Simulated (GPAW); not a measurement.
Runs of GPAW 26.7.0 on Si. It takes space group Fd-3m (No. 227, cubic). The conventional cell has a = 5.444 Å, b = 5.444 Å, c = 5.444 Å, α = 90.00°, β = 90.00°, γ = 90.00°. Si (site symmetry -43m) has 4 Si at 2.36 Å as nearest neighbours. 

```csv
task,level,potentials or basis,eigensolver,band path,band points,data set,gap on the mesh (eV),pressure (GPa),V0 of scaled cells (Å³/atom),B0 (GPa)
equation of state,BLYP+D3,"PAW data sets generated in the run's folder for this functional, pw",davidson,-,-,-,-,-,20.98,75
equation of state,AM05+D4,"PAW data sets generated in the run's folder for this functional, pw",-,-,-,-,-,-,(a),95
band structure,LDA,"JTH PAW 2.0, LDA, pw",-,"GXWKGLUWLK,UX",100,Si jth,0.53,-2.1,-,-
band structure,WC,"PAW data sets generated in the run's folder for this functional, pw",-,"GXWKGLUWLK,UX",60,-,0.53,-0.3,-,-
band structure,vdW-DF,"GPAW PAW data sets (gpaw-data 1.2.1), pw",-,"GXWKGLUWLK,UX",100,-,(b),-,-,-
```

Alike in all rows: no spin polarisation; cell as given; k mesh 8 × 8 × 8; cutoff (eV) 600; smearing fermi-dirac 0.05 eV.

Estimate the missing entries.

(a) 19.84; (b) 0.84.

Caveats: the program truncates these outside data sets (some runs); the PAW data sets were made with another functional, which shifts forces and pressure a little (some runs).

A k mesh can miss the band edges.

Runs at the PBE level aren't shown here.

Wall times with 2 atoms in the input: WC band structure, 24 s; vdW-DF band structure, 34 s; BLYP+D3 equation of state, 62 s; AM05+D4 equation of state, 70 s; LDA band structure, 1.8 min. They ran on one thread of Arm Neoverse V1. This isn't a like-for-like benchmark. The hosts were shared, so the times are rough.
